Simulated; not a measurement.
## ZnHgTe2 under changes of volume

One of the cells (33.231 Å³/atom); the others are scaled copies at fixed shape and fractional positions:

```
CELL_PARAMETERS angstrom
2.27504 1.31350 7.41364
-2.27504 1.31350 7.41364
0.00000 -2.62699 7.41364
ATOMIC_POSITIONS crystal
Hg 0.00095 0.00095 0.00095
Te 0.61950 0.61950 0.61950
Te 0.13000 0.13000 0.13000
Zn 0.49956 0.49956 0.49956
```

The cell comes from a database or a generator and needn't be the stable form of this composition.

```yaml
Program: an electronic-structure code
Functional: PBE
Potentials_or_basis: built-in PAW
Cutoff: "420 eV (not typed: the program's choice for these potentials)"
k_mesh: 7 × 7 × 7
Occupations: fermi-dirac, width 0.05 eV
Spin: no spin polarisation
```

```tsv
volume (Å³/atom)	energy over the lowest point (meV/atom)	pressure (GPa)	largest force (eV/Å)
31.237	13.57	2.5	0.135
31.902	5.26	1.5	0.113
32.566	0.88	0.6	0.092
33.231	0.00	-0.2	0.072
33.895	2.23	-0.9	0.055
34.560	7.24	-1.5	0.049
35.225	?	?	?
```

Q: What does the run at 35.225 Å³/atom give?

A: Energy over the lowest point 14.70 meV/atom; pressure -2.1 GPa; largest force 0.058 eV/Å.

Worked out: A Birch-Murnaghan fit of order 3 (a polynomial in V^(-2/3)) to the other rows has its minimum at 33.08 Å³/atom with B0 = V·E''(V) = 38 GPa and B' = 4.8 at fixed shape and positions, which overstates the stiffness. It gives 14.73 meV/atom at 35.225 Å³/atom, against the run's 14.70, and -dE/dV = -2.1 GPa, against -2.1.

Energies are extrapolated to zero smearing.

Run times: 7 timed runs behind this (PBE single point; inputs of 4 atoms) took 9.4 to 15 s of wall time each (median 11 s), on 2 threads of Arm Neoverse V2. Launch command: `dft run input.yaml --threads 2 --pin off --max-ram 5120MiB --backend cpu --events-out ev --progress --plain --runs-dir out`. The hosts were shared with other jobs. The program was a development build.
